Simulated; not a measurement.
## Si2Ni: equation of state with r2SCAN

Crystal: Si2Ni.

```
Ni Si
1.0
     0.00000    2.70300    2.70300
     2.70300    0.00000    2.70300
     2.70300    2.70300    0.00000
Ni Si
1 2
Direct
  0.00000 0.00000 0.00000
  0.75000 0.75000 0.75000
  0.25000 0.25000 0.25000
```

```yaml
Program: an electronic-structure code
Task: equation of state
Functional: r2SCAN
Potentials_or_basis: all-electron LAPW, scalar-relativistic
Basis_error_allowed: 0.002 eV/atom
k_mesh: 9 × 9 × 9
Occupations: fermi-dirac, width 0.05 eV
Spin: collinear spin, ferromagnetic start
Starting_moments: "[1.0, 0.0, 0.0] μB"
```

- Equilibrium volume: 13.04 Å³/atom
- Bulk modulus: 153 GPa
- Pressure derivative of the bulk modulus: 4.3 (rough: it moves with the points fitted)

Energy against volume, from the lowest point:
| volume (Å³/atom) | energy (meV/atom) |
| --- | --- |
| 12.376 | 16.89 |
| 12.639 | 5.42 |
| 12.902 | 0.05 |
| 13.166 | 0.00 |
| 13.429 | 4.72 |
| 13.692 | 13.81 |
| 13.956 | 26.84 |

All runs of the series together: 110 s on 4 threads of AMD EPYC 7R43 64-Core Processor (Zen 3) (shared host).

Caveat: the starting moments weren't kept.
